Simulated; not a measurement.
# MgF2: properties at the relaxed cell, part 2 of 3

Aim: for MgF2, see whether it has a gap, which orbitals make up the states near it and how charge is shared and repeat the electronic structure at other levels of theory.

DFT PBE, scalar-relativistic, plane waves, PAW. Steps at another level of theory say so in their titles or inputs.

**3. The same geometry with r2SCAN**

Contents of input.yaml:

```yaml
crystal:
  lattice:
    - [4.6959330885, 0.0, 0.0]
    - [0.0, 4.7004645429, 0.0]
    - [0.0, 0.0, 3.0929023471]
  atoms:
    - { symbol: Mg, position: [0.5, 0.5, 0.5] }
    - { symbol: Mg, position: [0.0, 0.0, 0.0] }
    - { symbol: F, position: [0.8034413151, 0.1962854824, 0.5] }
    - { symbol: F, position: [0.1965586849, 0.8037145176, 0.5] }
    - { symbol: F, position: [0.3034413151, 0.3037145176, 0.0] }
    - { symbol: F, position: [0.6965586849, 0.6962854824, 0.0] }
basis:
  ecutwfc: 500
kpoints:
  mp_grid: { grid: [6, 6, 8] }
  band_path:
    path:
      - [[0.0, 0.0, 0.0], [0.5, 0.0, 0.0], [0.5, 0.5, 0.0], [0.0, 0.5, 0.0], [0.0, 0.0, 0.0], [0.0, 0.0, 0.5], [0.5, 0.0, 0.5], [0.5, 0.5, 0.5], [0.0, 0.5, 0.5], [0.0, 0.0, 0.5]]
      - [[0.5, 0.0, 0.0], [0.5, 0.0, 0.5]]
      - [[0.0, 0.5, 0.0], [0.0, 0.5, 0.5]]
      - [[0.5, 0.5, 0.0], [0.5, 0.5, 0.5]]
    npoints: 14
hamiltonian:
  xc: r2scan
scf:
  occupations: { method: gaussian, width: 0.02 }
output:
  forces: true
  stress: true
  eigenvalues: true
  populations: true
  dos: { projected: true, de: 0.02, nscf_kmesh: { grid: [9, 9, 12] } }
  bader: true
```

Output:

```text
Warning: RAYON_NUM_THREADS=1 ignored (pool sized by the plan → 1); use --threads N
Engine: dft, aarch64-unknown-linux-gnu
Pseudopotentials: kind: paw
Pseudopotential: Mg, paw, valence charge 10, recommended cutoff 500 eV (meta_gga), Mg.paw
Pseudopotential: F, paw, valence charge 7, recommended cutoff 500 eV (meta_gga), F.paw
Functional definition: r2SCAN
  parameter k0 = 0.174
  parameter k1 = 0.065
  parameter a1 = 4.9479
  exchange = r2scan_x(k0 = k0, k1 = k1, a1 = a1)
  correlation = r2scan_c
Crystal: 6 atoms, lattice volume = 68.270 Å³
Basis set: ecut = 500 eV, 1723 PW (Γ), exchange–correlation on 144×144×96 points (64 copies of the dense FFT grid, shifted against one another)
Bands: 30, of which v1, the nominal top of the filled ones, is band 24 counted from 1 (23 counted from 0)
Symmetry: 8 space group operations
Space group: Pnnm (ITA 58), of the structure as read, at distance tolerance 4.1e-5 Å
k-points: 80 of 288
Non-local potential: Mg, projectors of the file, l = 0: 3, l = 1: 2, l = 2: 1
Non-local potential: F, projectors of the file, l = 0: 2, l = 1: 2, l = 2: 1
PAW form: soft (Blöchl's): semilocal exchange-correlation on the pseudo side does not see the compensation charge
PAW frozen core: Mg, regenerated for the run's functional (the file was generated under x = pbe(κ = 0.804, μ = 0.2195149727645171), c = pbe(β = 0.06672455060314922))
PAW frozen core: F, regenerated for the run's functional (the file was generated under x = pbe(κ = 0.804, μ = 0.2195149727645171), c = pbe(β = 0.06672455060314922))
PAW one-centre angular grid: Mg, 302 points (default); XC on 224 Gauss nodes
PAW one-centre angular grid: F, 302 points (default); XC on 160 Gauss nodes
Initial density: superposition of atomic densities (neutral atoms: chi_scale 0, normalization atom), corrected by the library's trained network
Initial wavefunctions: pseudopotential atomic-orbital guess
Functional: x = r2scan, c = r2scan; τ floored in thin density (d = 2e-4 eV/Å³)
SCF iter   1: F=—  HF=-7103.081772 eV  |F-HF|=—  |Δ(HF+E_count)|=         —  Δρ=8.90e-3  dr2=3.54e-2  dr2_τ=1.34e-1  ethr=1.77e-3  ⟨swp⟩=6.1  Hψ=11297  notcnv=0
preconditioner: auto → Resta (q_TF=auto, 2.573 Å⁻¹)  ε∞=2.5  [insulator: Δε(μ)=7.907 eV  Ē_g=20.846 eV  σ=0.020 eV  W_gap=1.00  n_scr=18 (ndim 8)  ℏωp=25.4 eV  f_vac=0.103  D(μ)=0.00/eV (n_scr^D=0)  ε∞_Penn≈2.5]
SCF iter   2: F=—  HF=-7103.199542 eV  |F-HF|=—  |Δ(HF+E_count)|=   1.18e-1  Δρ=4.04e-3  dr2=4.50e-3  dr2_τ=8.78e-4  ethr=7.38e-5  ⟨swp⟩=3.0  Hψ=5468  notcnv=0  defer=146
SCF iter   3: F=—  HF=-7103.199765 eV  |F-HF|=—  |Δ(HF+E_count)|=   2.23e-4  Δρ=1.21e-3  dr2=6.75e-4  dr2_τ=8.01e-5  ethr=9.38e-6  ⟨swp⟩=3.0  Hψ=3252  notcnv=0  defer=146
SCF iter   4: F=—  HF=-7103.199687 eV  |F-HF|=—  |Δ(HF+E_count)|=   7.71e-5  Δρ=3.23e-4  dr2=2.58e-5  dr2_τ=5.43e-6  ethr=1.41e-6  ⟨swp⟩=2.6  Hψ=3568  notcnv=0  defer=146
SCF iter   5: F=—  HF=-7103.199687 eV  |F-HF|=—  |Δ(HF+E_count)|=   5.81e-7  Δρ=5.65e-5  dr2=9.76e-7  dr2_τ=3.58e-7  ethr=5.37e-8  ⟨swp⟩=2.1  Hψ=3373  notcnv=0  defer=146
SCF iter   6: F=-7103.199688 eV  HF=-7103.199688 eV  |F-HF|=1.28e-8  |Δ(HF+E_count)|=   1.05e-6  Δρ=8.55e-6  dr2=1.27e-8  dr2_τ=5.97e-9  ethr=2.08e-10  ⟨swp⟩=9.4  Hψ=11083  notcnv=0
SCF 1 converged in 6 iterations: F = -7103.199688 eV  dr2 = 1.27e-8
NSCF: frozen V_eff on 172 k-points
NSCF: frozen V_eff on 175 k-points
SCF converged after 6 iterations
Free energy (F): -7103.199688 eV
Harris-Foulkes:  -7103.199688 eV  (|F-HF|=1.28e-8)
Internal energy: -7103.199688 eV  (E = F + TS)
E sigma→0 (E₀):  -7103.199688 eV
Fermi energy:    5.225478 eV
--- Per-component energies (eV) ---
  E_band       = -898.148453
  E_kinetic    = 990.105409
  E_local      = -5398.024624  (includes V_loc(G=0)·N_el)
  E_nonlocal   = 481.712394
  E_hartree    = 1951.280656
  E_xc         = -374.520396
  E_vxc        = -548.963208  (∫ρ·V_xc dr)
  E_paw        = -1405.751664  (= ΣΔE_a)
  E_vpaw       = -365.758852  (= ΣTr[D̂ρ^β])
  E_aug_tail   = 0.003848  (compensation charges beyond the density's cutoff)
  E_vtau       = 40.218747  (kinetic-family band-sum trace: ∫τ·v_τ [+ j·A + Jᵃ·Aᵃ] dr)
  E_ewald      = -3347.827329
  E_core_change = -0.177982  (= ΣΔE_core)
  E_smearing   = -0.000000  (= −TS)
  E_closure    = -0.000000  (closes the sum)
  Σ components = -7103.199688   (vs F -7103.199688, Δ=0.00e0)
--- Forces (eV/Å), atoms counted from 1 ---
  atom   1  Mg     0.00000000     0.00000000     0.00000000
  atom   2  Mg    -0.00000000     0.00000000     0.00000000
  atom   3  F      0.02012832    -0.01976101    -0.00000000
  atom   4  F     -0.02012832     0.01976101     0.00000000
  atom   5  F      0.02012832     0.01976101     0.00000000
  atom   6  F     -0.02012832    -0.01976101    -0.00000000
  max |Σ_I F_I| component: 3.47e-18 eV/Å
--- Stress (GPa, compression-positive) ---
       -4.390828       0.000000       0.000000
        0.000000      -4.438065      -0.000000
        0.000000      -0.000000      -4.895226
  P = ⅓ Tr σ = -4.5747 GPa (-45.747 kbar)
--- Band table (eV; the first three rows and the last of 80) ---
  k-point 0: bands = ["-72.0694", "-72.0688", "-37.1995", "-37.1995", "-37.1736", "-37.1735", "-37.1685", "-37.1656", "-20.3357", "-19.6125", "-19.6110", "-19.5614", "-2.4884", "-0.9628", "-0.6130", "-0.6120", "-0.4435", "-0.4244", "0.1935", "0.1955", "0.6538", "1.0476", "1.0505", "1.3559", "9.0950", "14.3411", "14.3427", "15.9086", "16.4220", "17.9387"]
  k-point 1: bands = ["-72.0691", "-72.0686", "-37.1980", "-37.1979", "-37.1739", "-37.1735", "-37.1734", "-37.1712", "-20.2849", "-19.6049", "-19.6036", "-19.5669", "-2.3958", "-0.8641", "-0.5803", "-0.5666", "-0.5653", "-0.4768", "0.0659", "0.0681", "0.3856", "0.9992", "1.0020", "1.2859", "9.5488", "14.6920", "14.6934", "16.1009", "16.4594", "17.8735"]
  k-point 2: bands = ["-72.0685", "-72.0680", "-37.1941", "-37.1940", "-37.1868", "-37.1849", "-37.1734", "-37.1733", "-20.1481", "-19.5935", "-19.5864", "-19.5853", "-2.1426", "-0.8704", "-0.6617", "-0.5848", "-0.4930", "-0.4915", "-0.1896", "-0.1665", "-0.1643", "0.8619", "0.8641", "1.0754", "10.7075", "15.5814", "15.5822", "16.1704", "16.5970", "17.7776"]
  k-point 79: bands = ["-72.0674", "-72.0674", "-37.2045", "-37.2045", "-37.1882", "-37.1882", "-37.1737", "-37.1737", "-19.7513", "-19.7513", "-19.5951", "-19.5951", "-2.1844", "-2.1844", "-1.4770", "-1.4770", "-0.0454", "-0.0454", "0.0382", "0.0382", "0.7798", "0.7798", "0.8948", "0.8948", "15.3800", "15.3800", "15.4596", "15.4596", "16.6554", "16.6554"]
--- Löwdin populations: 6 sites ---
  site symbol       q [e]
     0     Mg      8.3229
     1     Mg      8.3229
     2      F      7.7915
     3      F      7.7915
     4      F      7.7915
     5      F      7.7915
  spilling = 0.003924 (of n_electrons = 48.000000)
--- Bader charges: 6 sites ---
  site symbol  charge [e]  shift [e]
     0     Mg      1.8007     0.0053
     1     Mg      1.8007     0.0053
     2      F     -0.9004     0.0027
     3      F     -0.9004     0.0027
     4      F     -0.9004     0.0027
     5      F     -0.9004     0.0027
  estimated error of the sums over rays = 1.3e-4 e
```

It took 82 s on 1 thread of an Arm CPU, shared host; peak memory 0.58 GiB.

Site by site:

```tsv
atom	Löwdin electrons	Bader charge (e)	Bader volume (Å³)
Mg1	8.32	+1.80	4.7
Mg2	8.32	+1.80	4.7
F3	7.79	-0.90	14.7
F4	7.79	-0.90	14.7
F5	7.79	-0.90	14.7
F6	7.79	-0.90	14.7
```

The Löwdin counts miss 0.19 of the 48 electrons, which the atomic orbitals do not span, so they are no charges.

bands.tsv at the labelled points (eV, zero at the valence-band top; the bands nearest the gap):

```
point  band 21  band 22  band 23  band 24  band 25  band 26
    Γ    -0.70    -0.31    -0.30     0.00     7.74    12.99
    X    -0.93    -0.93    -0.36    -0.36    10.12    10.12
    S    -0.88    -0.88    -0.73    -0.73    11.87    11.87
    Y    -0.93    -0.93    -0.36    -0.36    10.12    10.12
    Γ    -0.70    -0.31    -0.30     0.00     7.74    12.99
    Z    -1.06    -1.06    -0.80    -0.80    12.50    12.50
    U    -0.69    -0.69    -0.62    -0.62    13.44    13.44
    R    -0.58    -0.58    -0.46    -0.46    14.02    14.02
    T    -0.69    -0.69    -0.63    -0.63    13.44    13.44
    Z    -1.06    -1.06    -0.80    -0.80    12.50    12.50
    X    -0.93    -0.93    -0.36    -0.36    10.12    10.12
    U    -0.69    -0.69    -0.62    -0.62    13.44    13.44
    Y    -0.93    -0.93    -0.36    -0.36    10.12    10.12
    T    -0.69    -0.69    -0.63    -0.63    13.44    13.44
    S    -0.88    -0.88    -0.73    -0.73    11.87    11.87
    R    -0.58    -0.58    -0.46    -0.46    14.02    14.02
```

Highest filled and lowest empty level along the path:

```
distance (1/Å)  highest filled (eV)  lowest empty (eV)
          0.00                 0.00               7.74
          0.19                -0.05               7.99
          0.38                -0.17               8.66
          0.57                -0.31               9.60
          0.76                -0.37              10.16
          0.96                -0.45              10.49
          1.15                -0.60              11.10
          1.34                -0.73              11.87
          1.53                -0.60              11.09
          1.72                -0.45              10.49
          1.91                -0.37              10.16
          2.10                -0.31               9.60
          2.29                -0.17               8.66
          2.48                -0.05               7.99
          2.67                 0.00               7.74
          2.96                -0.09               8.32
          3.26                -0.37               9.76
          3.55                -0.76              11.57
          3.79                -0.80              12.52
          3.98                -0.75              12.72
          4.17                -0.66              13.09
          4.36                -0.62              13.44
          4.55                -0.59              13.49
          4.74                -0.52              13.66
          4.93                -0.47              13.93
          5.12                -0.47              13.93
          5.31                -0.52              13.66
          5.51                -0.59              13.49
          5.70                -0.63              13.44
          5.89                -0.66              13.09
          6.08                -0.75              12.72
          6.27                -0.80              12.52
          6.44                -0.36              10.15
          6.73                -0.40              10.76
          7.02                -0.50              11.93
          7.31                -0.61              13.27
          7.53                -0.36              10.23
          7.82                -0.42              11.01
          8.11                -0.53              12.27
          8.40                -0.63              13.44
          8.61                -0.71              12.07
          8.90                -0.59              12.73
          9.19                -0.48              13.60
```

Counts of states by energy window (eV from the valence-band top), total and by projection:

```
from  to  total  Mg 3s  F 2p
  -3  -2   5.30   0.12  5.11
  -2  -1   9.37   0.05  9.23
  -1   0   6.90   0.00  6.86
   0   1   0.01   0.00  0.01
   1   2   0.00   0.00  0.00
   2   3   0.00   0.00  0.00
   3   4   0.00   0.00  0.00
   4   5   0.00   0.00  0.00
   5   6   0.00   0.00  0.00
   6   7   0.00   0.00  0.00
   7   8   0.01   0.01  0.00
   8   9   0.18   0.14  0.01
   9  10   0.39   0.29  0.03
  10  11   0.57   0.42  0.05
```

Below -3 eV lie 26 or so more states.

**4. Band edges anywhere in the zone (r2SCAN)**

Contents of input.yaml:

```yaml
crystal:
  lattice:
    - [4.6959330885, 0.0, 0.0]
    - [0.0, 4.7004645429, 0.0]
    - [0.0, 0.0, 3.0929023471]
  atoms:
    - { symbol: Mg, position: [0.5, 0.5, 0.5] }
    - { symbol: Mg, position: [0.0, 0.0, 0.0] }
    - { symbol: F, position: [0.8034413151, 0.1962854824, 0.5] }
    - { symbol: F, position: [0.1965586849, 0.8037145176, 0.5] }
    - { symbol: F, position: [0.3034413151, 0.3037145176, 0.0] }
    - { symbol: F, position: [0.6965586849, 0.6962854824, 0.0] }
basis:
  ecutwfc: 500
kpoints:
  mp_grid: { grid: [6, 6, 8] }
  band_path: { path: [VBM, CBM], npoints: 2 }
hamiltonian:
  xc: r2scan
scf:
  occupations: { method: gaussian, width: 0.02 }
output:
  forces: false
  stress: false
  eigenvalues: true
checkpoint:
  read: start.run
  write: ck
  compress: false
  write_wavefunctions: false
  write_every: 100000
```

Output, cut to the lines that bear on the results:

```text
Warning: RAYON_NUM_THREADS=1 ignored (pool sized by the plan → 1); use --threads N
[...]
[... 4 set-up lines as earlier in the session ...]
[...]
Crystal: 6 atoms, lattice volume = 68.270 Å³
[...]
NSCF: frozen V_eff on 64 k-points
NSCF: frozen V_eff on 64 k-points
NSCF: frozen V_eff on 55 k-points
NSCF: frozen V_eff on 7 k-points
NSCF: frozen V_eff on 7 k-points
NSCF: frozen V_eff on 7 k-points
NSCF: frozen V_eff on 7 k-points
NSCF: frozen V_eff on 7 k-points
NSCF: frozen V_eff on 3 k-points
SCF converged after 2 iterations
Free energy (F): -7103.199688 eV
[...]
E sigma→0 (E₀):  -7103.199688 eV
Fermi energy:    5.225506 eV
[...]
--- Band table (eV; the first three rows and the last of 80) ---
[...]
```

Wall time 29 s (1 thread of an Arm CPU, shared host); peak memory 0.48 GiB.

start.run is the saved state of the run that this one goes on from.

**5. Eigenvalues a small step from each edge (r2SCAN)**

Changes to input.yaml since step 4:

```diff
@@ -16,3 +16,2 @@
   mp_grid: { grid: [6, 6, 8] }
-  band_path: { path: [VBM, CBM], npoints: 2 }
 hamiltonian:
@@ -25,2 +24,35 @@
   eigenvalues: true
+  eigenstates:
+    kpoints:
+      - [0.0, 0.0, 0.0]
+      - [0.014947619, 0.0, 0.0]
+      - [-0.014947619, 0.0, 0.0]
+      - [0.0, 0.014962043, 0.0]
+      - [0.0, -0.014962043, 0.0]
+      - [0.0, 0.0, 0.009845014]
+      - [0.0, 0.0, -0.009845014]
+      - [0.010569563, 0.010579762, 0.0]
+      - [-0.010569563, -0.010579762, 0.0]
+      - [0.010569563, 0.0, 0.006961476]
+      - [-0.010569563, 0.0, -0.006961476]
+      - [0.0, 0.010579762, 0.006961476]
+      - [0.0, -0.010579762, -0.006961476]
+      - [0.008630012, 0.00863834, 0.005684021]
+      - [-0.008630012, -0.00863834, -0.005684021]
+      - [0.0, 0.0, 0.0]
+      - [0.014947619, 0.0, 0.0]
+      - [-0.014947619, 0.0, 0.0]
+      - [0.0, 0.014962043, 0.0]
+      - [0.0, -0.014962043, 0.0]
+      - [0.0, 0.0, 0.009845014]
+      - [0.0, 0.0, -0.009845014]
+      - [0.010569563, 0.010579762, 0.0]
+      - [-0.010569563, -0.010579762, 0.0]
+      - [0.010569563, 0.0, 0.006961476]
+      - [-0.010569563, 0.0, -0.006961476]
+      - [0.0, 0.010579762, 0.006961476]
+      - [0.0, -0.010579762, -0.006961476]
+      - [0.008630012, 0.00863834, 0.005684021]
+      - [-0.008630012, -0.00863834, -0.005684021]
+    e_range: [-9.23906, 9.23906]
 checkpoint:
```

Output, cut to the lines that bear on the results:

```text
[...]
NSCF: frozen V_eff on 30 k-points
SCF converged after 2 iterations
Free energy (F): -7103.199688 eV
[...]
E sigma→0 (E₀):  -7103.199688 eV
Fermi energy:    5.225506 eV
[...]
--- Band table (eV; the first three rows and the last of 80) ---
[...]
```

It took 18 s on 1 thread of an Arm CPU, shared host; peak memory 0.48 GiB.

The search puts the valence top at k = (0.000, 0.000, 0.000) and the conduction bottom at (0.000, 0.000, 0.000), 7.74 eV apart.

Effective masses from the curvature, by central differences over 0.02 1/Å, in electron masses along Cartesian directions (n/a: flat, of the wrong sign, or not an extremum):

```tsv
carrier	band	x	y	z	[110]	[101]	[011]	[111]
hole	24	2.96	2.94	3.54	2.95	3.23	3.21	3.13
electron	25	0.54	0.54	0.51	0.54	0.53	0.53	0.53
```

(Continued in part 3 of 3.)
